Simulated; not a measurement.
BN: from supercell energies to defect levels (Mn on the B site)

Theory: DFT PBE, scalar-relativistic, plane waves, PAW. Run with 420 eV cutoff, 2×2×2 k-mesh, Gaussian smearing of 0.01 eV, collinear spin.

Host crystal, relaxed:

```
CELL_PARAMETERS angstrom
2.51218 0.00000 0.00000
-1.25609 2.17561 0.00000
0.00000 0.00000 8.34316
ATOMIC_POSITIONS crystal
B 0.33333 0.66667 0.25000
B 0.66667 0.33333 0.75000
N 0.33333 0.66667 0.75000
N 0.66667 0.33333 0.25000
```

The Mn on the B site was set at (0.333, 0.667, 0.250) of the host cell, in a supercell of 48 sites (547 Å³), relaxed at fixed cell in each charge q. The host's Kohn–Sham gap is 4.40 eV and its static dielectric constant 4.4 (mean). For each charge: the supercell's free energy over the neutral one with q electrons exchanged at the valence band top, F(q) − F(0) + qE_v; the image-charge term; and the term that aligns the potential far from the defect with the host's.

```json
{"q": "+1", "F(q) − F(0) + qE_v (eV)": "-1.981", "image charge (eV)": "0.571", "alignment (eV)": "0.399"}
{"q": "0", "F(q) − F(0) + qE_v (eV)": "0.000", "image charge (eV)": "0.000", "alignment (eV)": "0.000"}
{"q": "-1", "F(q) − F(0) + qE_v (eV)": "3.601", "image charge (eV)": "0.571", "alignment (eV)": "-0.331"}
```

Add the terms and find the levels between neighbouring charges, ε(q/q′) = [A(q′) − A(q)]/(q − q′), with and without the two corrections.

A(q): -1.011 eV for +1, 0.000 eV for 0, 3.841 eV for -1.
```tsv
level	corrected (eV over E_v)	uncorrected (eV)
(+1/0)	1.01	1.98
(0/-1)	3.84	3.60
```

As a check, a point charge in a simple cubic cell of this volume has q²αe²/(2εL) = 0.573 q² eV (e² = 14.40 eV Å, α = 2.837, L = 8.18 Å); the shape of the real cell and the anisotropy of ε can change it somewhat. The term grows as q², so it pushes donor levels down and acceptor levels up. The program doubts the alignment for q = +1, -1, so levels beside it are uncertain by about that term.

Which of these charges is lowest with the Fermi level at the valence band top, at mid-gap and at the conduction band bottom?

The line A(q) + qE_F that lies lowest gives the charge: +1 at E_F = 0.00 eV, 0 at E_F = 2.20 eV, -1 at E_F = 4.40 eV. In charge -1 the cell has partly filled levels, from a carrier spread over the host's bands, a defect level that the small cell broadens into a band, or a degenerate defect level that the symmetric start can't split, so the levels beside it are doubtful. Charges beyond those computed could lie lower near the band edges.

The neutral defect forms at 7.38 eV with atoms taken from and returned to the elements. What are the formation energies at those three Fermi levels, and what share of sites would hold the defect at 1200 K with E_F at mid-gap, if the host still stood at that temperature?

E_f = E_f(0) + A(q) + qE_F = 6.37, 7.38, 6.82 eV. In the dilute limit the share is exp(−E_f/k_BT) = exp(−7.376/0.1034) = 1.1×10⁻³¹, leaving out degeneracy and vibrational entropy. Both elements stand at their elemental potentials, a limit that the host or competing compounds often put out of reach. The small cell and the narrow Kohn–Sham gap leave errors of tenths of an eV or more, which change the share by orders of magnitude.

Cost: 7 of the runs behind this (inputs of 2 to 48 atoms) took 0.82 s to 2 min of wall time each (median 86 s), on 1 to 10 threads of various Arm Neoverse and Intel Xeon processors (where recorded). For example: PBE single point, 2.5 s on 4 threads; PBE relaxation (3 runs), 86 s to 2 min each on 4 threads. Launch command of the longest: `dft run input.yaml --threads 4 --pin off --max-ram 6144MiB --backend cpu --events-out ev --progress --plain --runs-dir out`. Each time covers all that its run computed. Some machines were shared with other jobs. The program was a development build.
